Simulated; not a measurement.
## Stress against strain in TiPbO₃

```xyz
5
Lattice="3.8992 0.0000 0.0000 0.0000 3.8992 0.0000 0.0000 0.0000 4.1499" Properties=species:S:1:pos:R:3 pbc="T T T"
Ti    1.9496    1.9496    2.2335
Pb    0.0000    0.0000    0.0000
O     1.9496    1.9496    0.4689
O     1.9496    0.0000    2.5522
O     0.0000    1.9496    2.5522
```

Atoms are numbered in the order listed.

The conventional cell has a = 3.899 Å, b = 3.899 Å, c = 4.150 Å, α = 90.00°, β = 90.00°, γ = 90.00°. Ti (atom 1) has 5 O at 1.76 to 1.98 Å as nearest neighbours. Pb (atom 2) has 8 O at 2.52 to 2.80 Å as nearest neighbours. O (atom 3) is surrounded by 1 Ti at 1.76 Å. O (atom 4) is surrounded by 2 Ti at 1.98 Å.

Structure: COD 2107521, as refined from experiment and not relaxed.

Spin–orbit coupling is left out, though it moves levels of the heavy atoms by tenths of an eV or more.

Theory: DFT, PBEsol, all-electron LAPW, scalar-relativistic.

Sampling and basis: a Γ-centred 9×9×8 k mesh, Fermi–Dirac smearing of 0.03 eV, basis error target 0.5 meV/atom, no spin polarisation.

The strain is applied along the Cartesian axes of the cell as listed (the other components stay zero). Fractional coordinates are held (clamped ions).

σ is the change of stress from the unstrained cell, whose pressure is -1.01 GPa (positive in compression); in σ tension is positive, so slopes are stress–strain coefficients at that pressure.

Only quantities that a quadratic follows smoothly over the whole series are listed; rougher ones are left out.

```
    εzz  σzz (GPa)  σxx (GPa)
-0.0300      -9.96      -3.74
-0.0200      -6.32      -2.44
 0.0000       0.00       0.00
 0.0100       2.72       1.13
 0.0200       5.19       2.21
 0.0300       7.42       3.24
```

Question: Fit the series and read off the stiffness at zero strain.

Answer: Least-squares fits y = p0 + p1 x + p2 x² to the rows give σzz (GPa): p1 = 289, p2 = -1400; σxx (GPa): p1 = 116, p2 = -270. So C33 = 289 GPa and C13 = 116 GPa, for these axes.

Question: One run, at εzz = -0.0100, is withheld. Predict its row.

Answer: The fits give -3.04, -1.19; the run gave -3.01, -1.19.

Timing: 7 timed runs behind this (inputs of 5 atoms) took 3.8 to 5.5 min of wall time each (median 4.6 min), on 2 threads of Arm Neoverse V1 or Arm Neoverse V2. Launch command: `dft run input.yaml --threads 2 --pin off --max-ram 8192MiB --backend cpu --events-out ev --progress --plain --runs-dir out`. The hosts were shared, so the times are rough. The program was a development build.
